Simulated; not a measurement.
VO2:

```
V O
1.0
     4.47875    0.00000    0.00000
     0.00000    4.52951    0.00000
     0.00000    0.00000    3.03751
V O
2 4
Direct
  0.50000 0.50000 0.00000
  0.00000 0.00000 0.50000
  0.79027 0.19167 0.00000
  0.20973 0.80833 0.00000
  0.70973 0.69167 0.50000
  0.29027 0.30833 0.50000
```

The cell is a database's computed one.

```yaml
Program: an electronic-structure code
Task: relaxation of cell and atoms
Functional: PBE
Dispersion: D4
Potentials_or_basis: built-in PAW
Cutoff: "420 eV (not typed: the program's choice for these potentials)"
k_mesh: 6 × 6 × 9
Occupations: fermi-dirac, width 0.05 eV
Spin: collinear spin, ferromagnetic start
Starting_moments: "[2.0, 2.0, 0.0, 0.0, 0.0, 0.0] μB"
```

At the start: volume 10.27 Å³/atom.

Task: Where does the relaxation end?

Result: It ends after 9 steps and the volume is 9.76 Å³/atom (-4.9 %); space group P4_2/mnm (No. 136, to 0.05 Å); moment 2.00 μB per cell.

Step by step:
| step | energy change (eV) | largest force (eV/Å) | volume (Å³) |
| --- | --- | --- | --- |
| 1 | 0.0000 | 0.2718 | 61.62 |
| 2 | -0.2744 | 0.5143 | 59.69 |
| 3 | -0.3503 | 0.1379 | 57.85 |
| 4 | -0.3582 | 0.0718 | 58.51 |
| 5 | -0.3592 | 0.0060 | 58.63 |
| 6 | -0.3592 | 0.0012 | 58.63 |
| 7 | -0.3531 | 0.0013 | 58.63 |
| 8 | -0.3535 | 0.0001 | 58.59 |
| 9 | -0.3532 | 0.0001 | 58.59 |

Final structure:
```xyz
6
Lattice="4.5526 0.0000 0.0000 0.0000 4.5541 0.0000 0.0000 0.0000 2.8258" Properties=species:S:1:pos:R:3 pbc="T T T"
V     2.2763    2.2770    0.0000
V     0.0000    0.0000    1.4129
O     3.6392    0.9128    0.0000
O     0.9134    3.6412    0.0000
O     3.1897    3.1899    1.4129
O     1.3629    1.3642    1.4129
```

Caveat: the plane-wave basis is chosen anew once the cell has moved, so the energies of steps on either side of that aren't comparable; the pressure holds a Pulay correction of +0.8 GPa for the finite cutoff; pairwise dispersion overbinds metals, which lowers pressure and volume.

The PBE+D4 cell relaxation behind this (6 atoms in its input) took 69 s on 2 threads of Intel Xeon Platinum 8488C (Sapphire Rapids), with a peak memory of 0.6 GiB. Command: `dft run input.yaml --threads 2 --pin off --max-ram 5632MiB --backend cpu --events-out ev --progress --plain --runs-dir out`. The host was shared, and the program was a development build.
